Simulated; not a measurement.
The cell is COD entry 9009697, as deposited and not checked against the literature; nothing was relaxed.

In$_{2}$Pt: DFT, PBEsol, PAW with the program's default frozen-core files, scalar-relativistic.

Command: `dft run input.yaml --threads 1 --pin off --max-ram 4096MiB --backend cpu --events-out ev --progress --plain --runs-dir out` The run took 22 s on 1 thread of Intel(R) Xeon(R) 6975P-C (Granite Rapids), on a shared host, peak memory 0.53 GiB.

```yaml
crystal:
  lattice:
    - [0.0, 3.182, 3.182]
    - [3.182, 0.0, 3.182]
    - [3.182, 3.182, 0.0]
  atoms:
    - { symbol: In, position: [0.25, 0.25, 0.25] }
    - { symbol: In, position: [0.75, 0.75, 0.75] }
    - { symbol: Pt, position: [0.0, 0.0, 0.0] }
kpoints:
  mp_grid: { grid: [11, 11, 11] }
  band_path:
    path:
      - [0.0, 0.0, 0.0]
      - [0.5, 0.0, 0.5]
      - [0.625, 0.25, 0.625]
      - [0.375, 0.375, 0.75]
      - [0.0, 0.0, 0.0]
      - [0.5, 0.5, 0.5]
      - [0.5, 0.25, 0.75]
      - [0.5, 0.0, 0.5]
    npoints: 14
scf:
  occupations: { method: fermi_dirac, width: 0.08 }
hamiltonian:
  xc: pbesol
  pseudopotentials: { kind: paw }
output:
  forces: true
  stress: true
  eigenvalues: true
  efg: { contact_densities: true }
  populations: true
  bader: true
  dos: { projected: true, de: 0.2, e_range: [-14, 8] }
  write_density: true
  write_potential: true
  elf: true
  volumetric_format: npy
```

Output:

```
In, Pt: output.efg is read without spin–orbit coupling, which moves field gradients at and beside such atoms by some per cent and up to a factor of two; PAW files take it under magnetization.noncollinear and magnetization.spin_orbit
Engine: dft
Pseudopotentials: kind: paw
Pseudopotential: In, paw, valence charge 13, recommended cutoff 420 eV (normal)
Pseudopotential: Pt, paw, valence charge 18, recommended cutoff 420 eV (normal)
Functional definition: PBEsol
  exchange = pbesol_x
  correlation = pbesol_c
Crystal: 3 atoms, lattice volume = 64.436 Å³
Basis set: ecut = 420 eV, 1243 PW (Γ), exchange–correlation on 64×64×64 points (8 copies of the dense FFT grid, shifted against one another)
Bands: 27, of which v1, the nominal top of the filled ones, is band 22 counted from 1 (21 counted from 0)
Symmetry: 48 space group operations
Space group: Fm-3m (ITA 225), of the structure as read, at distance tolerance 4.0e-5 Å
k-points: 56 of 1331
Non-local potential: In, projectors of the file, l = 0: 2, l = 1: 2, l = 2: 2, l = 3: 2
Non-local potential: Pt, projectors of the file, l = 0: 3, l = 1: 2, l = 2: 2, l = 3: 1
PAW form: soft (Blöchl's): semilocal exchange-correlation on the pseudo side does not see the compensation charge
PAW frozen core: In, regenerated for the run's functional, and the local potential with it (the file was generated under x = pbe(κ = 0.804, μ = 0.2195149727645171), c = pbe(β = 0.06672455060314922))
PAW frozen core: Pt, regenerated for the run's functional, and the local potential with it (the file was generated under x = pbe(κ = 0.804, μ = 0.2195149727645171), c = pbe(β = 0.06672455060314922))
PAW one-centre angular grid: In, 590 points (default); XC on 64 Gauss nodes
PAW one-centre angular grid: Pt, 590 points (default); XC on 64 Gauss nodes
Initial density: superposition of atomic densities (neutral atoms: chi_scale 0, normalization atom), corrected by the library's trained network
Initial wavefunctions: pseudopotential atomic-orbital guess
Functional: x = pbesol(κ = 0.804, μ = 0.12345679012345678), c = pbesol(β = 0.046)
SCF iter   1: F=—  HF=-23436.097805 eV  |F-HF|=—  |Δ(HF+E_count)|=         —  Δρ=4.89e-3  dr2=1.43e-2  ethr=1.77e-3  ⟨swp⟩=6.1  Hψ=6281  notcnv=0
preconditioner: auto → LDOS  [metal: Δε(μ)=0.110 eV  Ē_g=14.024 eV  σ=0.080 eV  W_gap=0.32  n_scr=14 (ndim 8)  ℏωp=27.8 eV  f_vac=0.035  D(μ)=1.22/eV (n_scr^D=8)  β→1.0]
SCF iter   2: F=—  HF=-23436.096910 eV  |F-HF|=—  |Δ(HF+E_count)|=   8.95e-4  Δρ=3.84e-3  dr2=7.63e-3  ethr=3.25e-5  ⟨swp⟩=2.0  Hψ=3233  notcnv=0  defer=12
SCF iter   3: F=—  HF=-23436.093829 eV  |F-HF|=—  |Δ(HF+E_count)|=   3.08e-3  Δρ=2.59e-4  dr2=2.65e-5  ethr=1.73e-5  ⟨swp⟩=2.0  Hψ=2487  notcnv=0  defer=12
SCF iter   4: F=—  HF=-23436.093820 eV  |F-HF|=—  |Δ(HF+E_count)|=   8.74e-6  Δρ=4.30e-5  dr2=1.51e-6  ethr=6.01e-8  ⟨swp⟩=2.0  Hψ=2424  notcnv=0  defer=12
iter 5 did not close the SCF: its close was put off for the readings that it lacked (scf_convergence_deferred on its scf_iter line)
SCF iter   5: F=-23436.093820 eV  HF=-23436.093820 eV  |F-HF|=2.42e-9  |Δ(HF+E_count)|=   2.16e-7  Δρ=1.17e-5  dr2=4.90e-8  ethr=3.44e-9  ⟨swp⟩=3.0  Hψ=2677  notcnv=0  defer=12
SCF iter   6: F=-23436.093820 eV  HF=-23436.093820 eV  |F-HF|=5.02e-10  |Δ(HF+E_count)|=   8.35e-9  Δρ=1.20e-6  dr2=6.01e-10  ethr=1.11e-10  ⟨swp⟩=7.0  Hψ=9197  notcnv=0
SCF 1 converged in 6 iterations: F = -23436.093820 eV  dr2 = 6.01e-10
  greatest PAW one-centre occupation: 1.000 electrons in one spin orbital (limit 2), on the Pt atom at site 2 (counted from 0), in its partial waves of l = 0
NSCF: frozen V_eff on 99 k-points
SCF converged after 6 iterations
Free energy (F): -23436.093820 eV
Harris-Foulkes:  -23436.093820 eV  (|F-HF|=5.02e-10)
Internal energy: -23436.068216 eV  (E = F + TS)
E sigma→0 (E₀):  -23436.081018 eV
Entropy (-TS):   -0.025603 eV (-8.534 meV/atom)
Fermi energy:    13.428951 eV
--- Per-component energies (eV) ---
  E_band       = -267.810413
  E_kinetic    = 1128.615157
  E_local      = -4328.844576  (includes V_loc(G=0)·N_el)
  E_nonlocal   = 939.575594
  E_hartree    = 1698.387547
  E_xc         = -688.878593
  E_vxc        = -504.399659  (∫ρ·V_xc dr)
  E_paw        = -17485.976034  (= ΣΔE_a)
  E_vpaw       = -899.532443  (= ΣTr[D̂ρ^β])
  E_aug_tail   = 0.000230  (compensation charges beyond the density's cutoff)
  E_ewald      = -4699.706327
  E_core_change = 0.758786  (= ΣΔE_core)
  E_smearing   = -0.025603  (= −TS)
  E_closure    = -0.000000  (closes the sum)
  Σ components = -23436.093820   (vs F -23436.093820, Δ=0.00e0)
--- Forces (eV/Å), atoms counted from 1 ---
  atom   1  In     0.00000000     0.00000000     0.00000000
  atom   2  In     0.00000000    -0.00000000    -0.00000000
  atom   3  Pt    -0.00000000     0.00000000     0.00000000
  max |Σ_I F_I| component: 2.78e-17 eV/Å
--- Stress (GPa, compression-positive) ---
        0.496539      -0.000000       0.000000
       -0.000000       0.496539       0.000000
        0.000000       0.000000       0.496539
  P = ⅓ Tr σ = 0.4965 GPa (4.965 kbar)
--- PAW observables at the nuclei: V_zz in 10²¹ V/m², potentials from the cell's mean, atoms counted from 1 ---
  atom   1  In V_zz =    -0.000000   η = 0.0000   by run symmetry: forbidden
            electrostatic potential = -7944.396248 V   contact ρ = 1131358.481504 e/Å³
  atom   2  In V_zz =    -0.000000   η = 0.0000   by run symmetry: forbidden
            electrostatic potential = -7944.396248 V   contact ρ = 1131358.481504 e/Å³
  atom   3  Pt V_zz =    -0.000000   η = 0.0000   by run symmetry: forbidden
            electrostatic potential = -16117.985757 V   contact ρ = 12069457.787351 e/Å³
--- Band table (eV; the first three rows and the last of 56) ---
  k-point 0: bands = ["-84.9088", "-39.1189", "-39.1189", "-39.1189", "-1.2401", "-1.2401", "-1.0499", "-1.0499", "-1.0499", "-0.7211", "-0.7211", "-0.7211", "-0.4835", "-0.4835", "3.4704", "9.2045", "9.2045", "9.2045", "10.5975", "10.5975", "14.4699", "17.8978", "17.8978", "17.8978", "18.2027", "18.2027", "18.2027"]
  k-point 1: bands = ["-84.9088", "-39.1190", "-39.1189", "-39.1189", "-1.2254", "-1.2254", "-1.0508", "-1.0430", "-1.0430", "-0.7271", "-0.7271", "-0.7232", "-0.5002", "-0.5002", "3.5764", "9.0700", "9.2472", "9.2472", "10.5760", "10.5760", "14.4902", "16.3772", "17.2534", "17.2534", "18.6687", "18.6813", "18.6813"]
  k-point 2: bands = ["-84.9088", "-39.1191", "-39.1189", "-39.1189", "-1.1823", "-1.1823", "-1.0488", "-1.0229", "-1.0229", "-0.7450", "-0.7450", "-0.7340", "-0.5483", "-0.5483", "3.8902", "8.7281", "9.3593", "9.3593", "10.5289", "10.5289", "13.7724", "15.6801", "16.4990", "16.4990", "18.4020", "18.7294", "18.7294"]
  k-point 55: bands = ["-84.9088", "-39.1194", "-39.1193", "-39.1190", "-1.0708", "-1.0610", "-1.0473", "-0.9700", "-0.8678", "-0.8653", "-0.8201", "-0.7539", "-0.7100", "-0.6712", "7.4572", "7.5925", "8.7220", "9.2844", "10.3458", "10.5799", "10.9109", "11.1018", "12.5128", "17.5700", "18.7154", "19.5991", "20.3999"]
--- Löwdin populations: 3 sites ---
  site symbol       q [e]
     0     In     13.0444
     1     In     13.0444
     2     Pt     17.7896
  spilling = 0.002764 (of n_electrons = 44.000000)
--- Bader charges: 3 sites ---
  site symbol  charge [e]  shift [e]
     0     In      0.6226     0.0011
     1     In      0.6226     0.0011
     2     Pt     -1.2452     0.0022
  estimated error of the sums over rays = 5.0e-4 e
```

populations.tsv:

```
# site	symbol	l	j	q
# orbitals = lowdin
# n_electrons = 44.000000
# spilling = 0.002764
0	In	0_5S	-	1.098213
0	In	1_5P	-	1.962682
0	In	2_4D	-	9.983468
1	In	0_5S	-	1.098213
1	In	1_5P	-	1.962682
1	In	2_4D	-	9.983468
2	Pt	0_5S	-	1.944939
2	Pt	0_6S	-	0.748144
2	Pt	1_5P	-	5.983049
2	Pt	2_5D	-	9.113509
```

bader_charges.tsv:

```
# site	symbol	x_ang	y_ang	z_ang	partial_charge_e	electrons	volume_ang3	relative_density_drop	shared_charge_e	partial_wave_shift_e
# quadrature_error_electrons = 5.0e-4
0	In	1.5910	1.5910	1.5910	0.62262	48.37738	19.77	-	0.62262	0.00109
1	In	4.7730	4.7730	4.7730	0.62262	48.37738	19.77	-	0.62262	0.00109
2	Pt	0.0000	0.0000	0.0000	-1.24524	79.24524	24.90	-	-1.24524	0.00217
```
